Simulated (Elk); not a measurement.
# Density of states of SmZn

```
Sm Zn
1.0
     3.62200    0.00000    0.00000
     0.00000    3.62200    0.00000
     0.00000    0.00000    3.62200
Sm Zn
1 1
Direct
  0.00000 0.00000 0.00000
  0.50000 0.50000 0.50000
```

The cell comes from COD entry 1527550, which wasn't checked; take it as a given geometry.

Semilocal functionals without a Hubbard term describe localised f shells poorly; where the shell is localised, the real material differs.

Runs of this kind can end on a higher state of the open shell or of the magnetic order, so this needn't be the ground state of the method.

No spin–orbit coupling, which matters for the heavy atoms here.

All numbers below come from DFT, PBE, all-electron APW+lo, Dirac cores, scalar-relativistic bands (Elk 11.2.3 with local patches).

Numerical set-up: a Γ-centred 9×9×9 k mesh, Fermi–Dirac smearing of 0.0272 eV, R·Kmax = 8 on the mean sphere radius, lmax = 10, spin-polarised from start moments Sm1 up, ending with a cell moment of 6.03 μB; no run of a second program bears this one out, and levels, gaps and moments can depend on Elk's basis and start.

Q: Which of the resolved shells contributes most within 0.3 eV of the Fermi level?

A: Sm f, with 77 % of all states there; Sm d follows with 6 %.

Q: Where is the centre of the filled Sm f states between -15 eV and the top of the filled states?

A: -0.42 eV from the Fermi level.

Q: Tabulate the density of states.

A: States per eV and cell, averaged over 0.4 eV, from -7.4 to 6.6 eV, with energies (bin centres) from the Fermi level; empty bins are left out. The partial columns, the largest 4 alone, are parts inside the muffin-tin spheres by angular momentum, or the part between the spheres (interstitial), summed over atoms of an element and both spins.
```json
{"E (eV)": "-7.4", "spin-up": "2.81", "spin-down": "2.44", "Sm f": "0.00", "Zn d": "5.04", "interstitial": "0.18", "Sm d": "0.01"}
{"E (eV)": "-7.0", "spin-up": "8.65", "spin-down": "8.65", "Sm f": "0.01", "Zn d": "16.68", "interstitial": "0.52", "Sm d": "0.04"}
{"E (eV)": "-6.6", "spin-up": "1.54", "spin-down": "1.88", "Sm f": "0.00", "Zn d": "3.30", "interstitial": "0.10", "Sm d": "0.00"}
{"E (eV)": "-6.2", "spin-up": "0.07", "spin-down": "0.03", "Sm f": "0.00", "Zn d": "0.00", "interstitial": "0.05", "Sm d": "0.00"}
{"E (eV)": "-5.8", "spin-up": "0.11", "spin-down": "0.07", "Sm f": "0.00", "Zn d": "0.00", "interstitial": "0.10", "Sm d": "0.00"}
{"E (eV)": "-5.4", "spin-up": "0.15", "spin-down": "0.11", "Sm f": "0.00", "Zn d": "0.00", "interstitial": "0.14", "Sm d": "0.00"}
{"E (eV)": "-5.0", "spin-up": "0.21", "spin-down": "0.15", "Sm f": "0.00", "Zn d": "0.00", "interstitial": "0.18", "Sm d": "0.00"}
{"E (eV)": "-4.7", "spin-up": "0.30", "spin-down": "0.21", "Sm f": "0.00", "Zn d": "0.01", "interstitial": "0.25", "Sm d": "0.01"}
{"E (eV)": "-4.3", "spin-up": "0.67", "spin-down": "0.33", "Sm f": "0.01", "Zn d": "0.02", "interstitial": "0.46", "Sm d": "0.06"}
{"E (eV)": "-3.9", "spin-up": "0.75", "spin-down": "0.80", "Sm f": "0.01", "Zn d": "0.03", "interstitial": "0.70", "Sm d": "0.12"}
{"E (eV)": "-3.5", "spin-up": "0.21", "spin-down": "0.64", "Sm f": "0.01", "Zn d": "0.01", "interstitial": "0.37", "Sm d": "0.08"}
{"E (eV)": "-3.1", "spin-up": "0.07", "spin-down": "0.16", "Sm f": "0.00", "Zn d": "0.00", "interstitial": "0.10", "Sm d": "0.03"}
{"E (eV)": "-2.7", "spin-up": "0.06", "spin-down": "0.06", "Sm f": "0.00", "Zn d": "0.00", "interstitial": "0.06", "Sm d": "0.01"}
{"E (eV)": "-2.3", "spin-up": "0.12", "spin-down": "0.03", "Sm f": "0.00", "Zn d": "0.00", "interstitial": "0.08", "Sm d": "0.01"}
{"E (eV)": "-2.0", "spin-up": "0.25", "spin-down": "0.08", "Sm f": "0.01", "Zn d": "0.00", "interstitial": "0.18", "Sm d": "0.04"}
{"E (eV)": "-1.6", "spin-up": "0.62", "spin-down": "0.16", "Sm f": "0.05", "Zn d": "0.01", "interstitial": "0.41", "Sm d": "0.11"}
{"E (eV)": "-1.2", "spin-up": "1.15", "spin-down": "0.37", "Sm f": "0.21", "Zn d": "0.02", "interstitial": "0.73", "Sm d": "0.22"}
{"E (eV)": "-0.8", "spin-up": "3.08", "spin-down": "0.77", "Sm f": "2.38", "Zn d": "0.02", "interstitial": "0.84", "Sm d": "0.25"}
{"E (eV)": "-0.4", "spin-up": "8.55", "spin-down": "0.89", "Sm f": "7.80", "Zn d": "0.04", "interstitial": "0.96", "Sm d": "0.28"}
{"E (eV)": "0.0", "spin-up": "6.08", "spin-down": "0.57", "Sm f": "5.39", "Zn d": "0.03", "interstitial": "0.69", "Sm d": "0.30"}
{"E (eV)": "0.4", "spin-up": "2.51", "spin-down": "0.57", "Sm f": "1.59", "Zn d": "0.03", "interstitial": "0.76", "Sm d": "0.44"}
{"E (eV)": "0.7", "spin-up": "0.88", "spin-down": "0.81", "Sm f": "0.23", "Zn d": "0.03", "interstitial": "0.74", "Sm d": "0.42"}
{"E (eV)": "1.1", "spin-up": "0.31", "spin-down": "0.78", "Sm f": "0.06", "Zn d": "0.03", "interstitial": "0.51", "Sm d": "0.34"}
{"E (eV)": "1.5", "spin-up": "0.96", "spin-down": "0.31", "Sm f": "0.08", "Zn d": "0.02", "interstitial": "0.52", "Sm d": "0.49"}
{"E (eV)": "1.9", "spin-up": "1.16", "spin-down": "0.65", "Sm f": "0.14", "Zn d": "0.03", "interstitial": "0.72", "Sm d": "0.64"}
{"E (eV)": "2.3", "spin-up": "0.99", "spin-down": "1.52", "Sm f": "0.25", "Zn d": "0.04", "interstitial": "0.97", "Sm d": "0.88"}
{"E (eV)": "2.7", "spin-up": "0.78", "spin-down": "1.51", "Sm f": "0.41", "Zn d": "0.03", "interstitial": "0.80", "Sm d": "0.72"}
{"E (eV)": "3.1", "spin-up": "0.64", "spin-down": "3.38", "Sm f": "2.46", "Zn d": "0.04", "interstitial": "0.72", "Sm d": "0.54"}
{"E (eV)": "3.4", "spin-up": "1.01", "spin-down": "8.00", "Sm f": "7.28", "Zn d": "0.06", "interstitial": "0.81", "Sm d": "0.66"}
{"E (eV)": "3.8", "spin-up": "0.89", "spin-down": "5.01", "Sm f": "4.52", "Zn d": "0.06", "interstitial": "0.54", "Sm d": "0.66"}
{"E (eV)": "4.2", "spin-up": "0.50", "spin-down": "2.36", "Sm f": "1.72", "Zn d": "0.04", "interstitial": "0.40", "Sm d": "0.58"}
{"E (eV)": "4.6", "spin-up": "0.57", "spin-down": "1.30", "Sm f": "0.45", "Zn d": "0.06", "interstitial": "0.49", "Sm d": "0.72"}
{"E (eV)": "5.0", "spin-up": "0.56", "spin-down": "0.99", "Sm f": "0.22", "Zn d": "0.05", "interstitial": "0.46", "Sm d": "0.67"}
{"E (eV)": "5.4", "spin-up": "0.49", "spin-down": "0.58", "Sm f": "0.09", "Zn d": "0.03", "interstitial": "0.33", "Sm d": "0.47"}
{"E (eV)": "5.8", "spin-up": "0.55", "spin-down": "0.67", "Sm f": "0.09", "Zn d": "0.03", "interstitial": "0.36", "Sm d": "0.54"}
{"E (eV)": "6.1", "spin-up": "0.74", "spin-down": "0.56", "Sm f": "0.08", "Zn d": "0.02", "interstitial": "0.36", "Sm d": "0.61"}
{"E (eV)": "6.5", "spin-up": "0.63", "spin-down": "0.50", "Sm f": "0.07", "Zn d": "0.02", "interstitial": "0.30", "Sm d": "0.54"}
```

Time and hardware: the Elk run behind this (2 atoms in its input) took 2.5 min of wall time on one thread (processor not recorded).
